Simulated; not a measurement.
Te under changes of volume

One of the cells (31.146 Å³/atom); the others are scaled copies at fixed shape and fractional positions:

```
Te
1.0
     2.30590    1.33131    1.69095
    -2.30590    1.33131    1.69095
     0.00000   -2.66263    1.69095
Te
1
Direct
  0.50000 0.50000 0.50000
```

This isn't the form of Te at room conditions, which is trigonal, of chains.

| Property | Result |
| --- | --- |
| Program | unnamed code |
| Functional | r2SCAN |
| Potentials or basis | all-electron LAPW, scalar-relativistic |
| Cutoff | 179 eV (chosen from the basis error) |
| Basis error allowed | 0.001 eV/atom |
| k mesh | 9 × 9 × 9 |
| Occupations | fermi-dirac, width 0.05 eV |
| Spin | no spin polarisation |

| volume (Å³/atom) | energy over the lowest point (meV/atom) | pressure (GPa) |
| --- | --- | --- |
| 29.277 | 56.56 | 6.5 |
| 29.900 | 34.60 | 4.9 |
| 30.523 | 18.46 | 3.4 |
| 31.146 | 7.63 | 2.1 |
| 31.769 | ? | ? |
| 32.392 | 0.00 | -0.1 |
| 33.015 | 2.36 | -1.1 |

Task: What does the run at 31.769 Å³/atom give?

Result: Energy over the lowest point 1.62 meV/atom; pressure 0.9 GPa.

Worked out: A Birch-Murnaghan fit of order 3 (a polynomial in V^(-2/3)) to the other rows has its minimum at 32.32 Å³/atom with B0 = V·E''(V) = 54 GPa and B' = 3.9 at fixed shape and positions, which overstates the stiffness. It gives 1.62 meV/atom at 31.769 Å³/atom, against the run's 1.62, and -dE/dV = 1.0 GPa, against 0.9.

Energies are extrapolated to zero smearing.

Run times: 7 timed runs behind this (r2SCAN single point) took 5.8 to 6.3 s of wall time each (median 6 s), on one thread of Intel Xeon Platinum 8375C (Ice Lake). Launch command: `dft run input.yaml --threads 1 --pin off --max-ram 3072MiB --backend cpu --events-out ev --progress --plain --runs-dir out`. The hosts were shared, and the program was a development build.
